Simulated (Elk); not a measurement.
CuAu: equation of state with PBEsol

The system is CuAu.

```
CELL_PARAMETERS angstrom
2.81075 0.00000 0.00000
0.00000 2.81075 0.00000
0.00000 0.00000 3.68500
ATOMIC_POSITIONS crystal
Au 0.00000 0.00000 0.00000
Cu 0.50000 0.50000 0.50000
```

| Item | Value |
| --- | --- |
| Program | Elk 11.2.3 (patched build) |
| Task | equation of state |
| Functional | PBEsol |
| Potentials or basis | APW+lo converged |
| rgkmax | 10 |
| k mesh | 9 × 9 × 7 |
| Occupations | fermi-dirac, width 0.05 eV |
| Spin | no spin polarisation |

```yaml
Equilibrium_volume: 14.20 Å³/atom
Bulk_modulus_at_fixed_shape_and_positions: 174 GPa
Pressure_derivative_of_the_bulk_modulus: 5.5
```

Energy against volume, from the lowest point:
```
volume (Å³/atom)  energy (meV/atom)
          13.683              11.01
          13.974               1.92
          14.265               0.00
          14.556               4.44
          14.847              14.32
          15.139              29.03
          15.430              47.94
```

All runs of the series together: 14 min on 2 threads of Arm Neoverse V2 (shared host).

Caveat: the cell was scaled at fixed shape and fractional positions, which overstates the stiffness of a crystal with free parameters, most of all of layers and chains. Spin-orbit coupling is left out, which matters for the levels of Au.
